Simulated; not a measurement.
**Pb3SO6 — field gradients at the nuclei**

The cell is a Materials Project structure (computed, not necessarily an observed phase).

Space group P-1 (No. 2); a = 5.8057, b = 7.2304, c = 8.1072 Å, α = 102.67°, β = 91.01°, γ = 92.03°.

| site | Wyckoff | site symmetry | x | y | z |
| --- | --- | --- | --- | --- | --- |
| Pb1 | 2i | 1 | 0.7426 | 0.6058 | 0.4149 |
| Pb2 | 2i | 1 | 0.2517 | 0.9198 | 0.6248 |
| Pb3 | 2i | 1 | 0.2333 | 0.7749 | 0.1539 |
| S | 2i | 1 | 0.2669 | 0.2982 | 0.1419 |
| O9 | 2i | 1 | 0.0841 | 0.4409 | 0.1736 |
| O10 | 2i | 1 | 0.5071 | 0.5986 | 0.8441 |
| O11 | 2i | 1 | 0.9938 | 0.8274 | 0.3778 |
| O13 | 2i | 1 | 0.2531 | 0.1835 | 0.2751 |
| O15 | 2i | 1 | 0.4937 | 0.8187 | 0.3800 |
| O16 | 2i | 1 | 0.2328 | 0.1715 | 0.9749 |

One atom of each set is listed.

All values are calculated (DFT, r2SCAN, plane waves and PAW, scalar-relativistic, 500 eV cutoff, Γ-centred 4×3×3 k-points, Fermi–Dirac smearing 0.02 eV), not measured.

V_zz is the principal component of the electric field gradient with the largest magnitude, η = (V_xx − V_yy)/V_zz and C_Q = eQV_zz/h. ν_Q = 3|C_Q|/[2I(2I − 1)].

³³S: I = 3/2, Q = -69.40 mb; ¹⁷O: I = 5/2, Q = -25.58 mb. Quadrupole moments are those of Pyykkö's year-2017 table.

(1) Which values are expected at the nuclei?

Results:

(1) 

| site | atoms | first shell | C_Q (MHz) | η | ν_Q (MHz) |
| --- | --- | --- | --- | --- | --- |
| S | 2 | 4 O at 1.46–1.50 Å | 2.39 | 0.50 | 1.20 |
| O9 | 2 | 1 S at 1.49 Å; also 3 Pb at 2.58–3.27 Å | -8.13 | 0.15 | 1.22 |
| O10 | 2 | 1 S at 1.48 Å; also 3 Pb at 2.66–3.14 Å | -8.17 | 0.06 | 1.23 |
| O11 | 2 | 4 Pb at 2.20–2.44 Å | -1.59 | 0.15 | 0.239 |
| O13 | 2 | 1 S at 1.50 Å; also 4 Pb at 2.64–3.16 Å | -8.05 | 0.18 | 1.21 |
| O15 | 2 | 4 Pb at 2.21–2.45 Å | -1.59 | 0.41 | 0.238 |
| O16 | 2 | 1 S at 1.46 Å; also 3 Pb at 2.95–3.33 Å | -7.98 | 0.08 | 1.20 |

At O9, O10, O13 and O16 V_zz points along its bond to S (within 4°) in each case. At O15 V_zz points along its shortest bond, to Pb (within 10°).

Pb has no stable isotope with a ground-state quadrupole moment in the table, so these sites are left out.

Without spin–orbit coupling the gradients at and beside Pb can be off by some per cent, at some sites by more.

Run time: the run behind this (20 atoms in its input) took 2.4 min on one thread of Arm Neoverse V2. Command: `dft run input.yaml --threads 1 --pin off --max-ram 2560MiB --backend cpu --events-out ev --progress --plain --runs-dir out`. The host was shared, so the time is rough. The program was a development build.
